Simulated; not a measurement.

Input and command of a plane-wave DFT calculation:

```yaml
crystal:
  lattice:
    - [1.7724848524, 1.0233446067, 6.7850996155]
    - [-1.7724848524, 1.0233446067, 6.7850996155]
    - [0.0, -2.0466892134, 6.7850996155]
  atoms:
    - { symbol: Cr, position: [0.0007979104, 0.0007979104, 0.0007979104], spin: 2.94 }
    - { symbol: Ag, position: [0.1541812461, 0.1541812461, 0.1541812461] }
    - { symbol: S, position: [0.2733742232, 0.2733742232, 0.2733742232] }
    - { symbol: S, position: [0.7330465903, 0.7330465903, 0.7330465903] }
basis:
  ecutwfc: 420
kpoints:
  mp_grid: { grid: [12, 12, 12] }
hamiltonian:
  xc: pbe
scf:
  occupations: { method: gaussian, width: 0.02 }
output:
  forces: true
  stress: true
  eigenvalues: true
  populations: true
magnetization:
  spin_polarized: true
relax:
  adjacent_minimum: "off"
  f_tol: 0.01
  max_steps: 80
  cell: { stress_tol: 0.05 }
```

```bash
dft run input.yaml --threads 1 --pin off --max-ram 2560MiB --backend cpu --events-out ev --progress --plain --runs-dir out
```

Processor: Arm Neoverse V1, 1 thread, on a host shared with other jobs.

Problem. Estimate time, memory and problem size.

Solution. About 4.7 min, peak memory 0.82 GiB. It solves 29 bands at 189 k points (after reduction by symmetry) with about 1445 plane waves (on the last cell), in 24 SCF iterations over 3 ionic steps.
